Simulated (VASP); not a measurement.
A run of VASP 6.6.1 is set up as follows.

The input INCAR:

```
PREC     = Accurate       # precision mode
ENCUT    = 520            # plane-wave cutoff, eV
EDIFF    = 1E-6           # SCF threshold, eV
ISMEAR   = -1             # smearing method
SIGMA    = 0.05           # smearing width, eV
LREAL    = False          # projectors in reciprocal space
LASPH    = True           # aspherical terms in the spheres
NELM     = 100            # most SCF steps
ALGO     = Normal         # electronic algorithm
ISIF     = 2              # what is computed and relaxed
LWAVE    = False          # write WAVECAR
LCHARG   = False          # write CHGCAR
GGA      = PS             # functional
NBANDS   = 26             # bands
```

Contents of KPOINTS:

```
regular mesh
0
Gamma
  7 7 4
```

Contents of POSCAR:

```
InAs
1.0
    4.3113997005      0.0000000000      0.0000000000
   -2.1556998503      3.7337816665      0.0000000000
    0.0000000000      0.0000000000      7.0887855800
In As
2 2
Direct
    0.3333333333      0.6666666667      0.0005881400
    0.6666666667      0.3333333333      0.5005881400
    0.3333333333      0.6666666667      0.3749118600
    0.6666666667      0.3333333333      0.8749118600
```

KPOINTS_OPT

```
path GMKGALHA,LM,KH
10
line-mode
reciprocal
 0.0000000000  0.0000000000  0.0000000000  G
 0.5000000000  0.0000000000  0.0000000000  M

 0.5000000000  0.0000000000  0.0000000000  M
 0.3333333333  0.3333333333  0.0000000000  K

 0.3333333333  0.3333333333  0.0000000000  K
 0.0000000000  0.0000000000  0.0000000000  G

 0.0000000000  0.0000000000  0.0000000000  G
 0.0000000000  0.0000000000  0.5000000000  A

 0.0000000000  0.0000000000  0.5000000000  A
 0.5000000000  0.0000000000  0.5000000000  L

 0.5000000000  0.0000000000  0.5000000000  L
 0.3333333333  0.3333333333  0.5000000000  H

 0.3333333333  0.3333333333  0.5000000000  H
 0.0000000000  0.0000000000  0.5000000000  A

 0.5000000000  0.0000000000  0.5000000000  L
 0.5000000000  0.0000000000  0.0000000000  M

 0.3333333333  0.3333333333  0.0000000000  K
 0.3333333333  0.3333333333  0.5000000000  H
```

Potentials or basis: VASP PAW PBE potentials, release 64 (In_d, As).

Run with:

```sh
$ cat potpaw_PBE.64/In_d/POTCAR potpaw_PBE.64/As/POTCAR > POTCAR
$ mpirun -np 1 vasp_std > vasp.out
```

Question: What does it give for the band gap along the path?

Answer: None (metal or under the smearing width).

Question: Predict the largest force.

Answer: 0.003 eV/Å.

Question: What does it give for the pressure?

Answer: -0.6 GPa.

Forces on the atoms (eV/Å):
```
In   0.000  0.000  0.003
In   0.000  0.000  0.003
As   0.000  0.000 -0.003
As   0.000  0.000 -0.003
```

Caveat: the PAW data sets were made with another functional, which shifts forces and pressure a little; spin-orbit coupling is left out, which moves the levels of the heavy elements; this crystal is a semiconductor, whose small gap the functional closes, so the metal is an error of the method.

The PBEsol band structure behind this (4 atoms in its input) took 2.1 min (wall time) on one MPI rank of Intel Xeon Platinum 8488C (Sapphire Rapids). The host was shared, so the time is rough.
